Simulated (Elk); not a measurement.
The system is GaAs.

```xyz
2
Lattice="0.0000 2.8268 2.8268 2.8268 0.0000 2.8268 2.8268 2.8268 0.0000" Properties=species:S:1:pos:R:3 pbc="T T T"
As    4.2403    4.2403    4.2403
Ga    0.0000    0.0000    0.0000
```

Base run:

| Quantity | Value |
| --- | --- |
| Program | Elk 11.2.3 (patched build) |
| Functional | PBEsol |
| Potentials or basis | APW+lo |
| rgkmax | 8 |
| k mesh | 8 × 8 × 8 |
| Occupations | fermi-dirac, width 0.05 eV |
| Spin | spin-orbit coupling, no magnetisation |

Its results: band gap on the k mesh 0.33 eV, direct.

The run is repeated on the same cell with these changes: functional from PBEsol to LDA. What comes out?

Band gap on the k mesh 0.17 eV, direct.

Caveats: spin-orbit coupling enters by a second variation, which tends to give splittings of heavy p shells too low and no reliable volumes; some core charge leaks from the spheres.

Of two timed runs behind this (inputs of 2 atoms), the shorter took 90 s of wall time and the longer 1.9 min, on 4 threads of Arm Neoverse V1 or Arm Neoverse V2. The hosts were shared, so the times are rough.
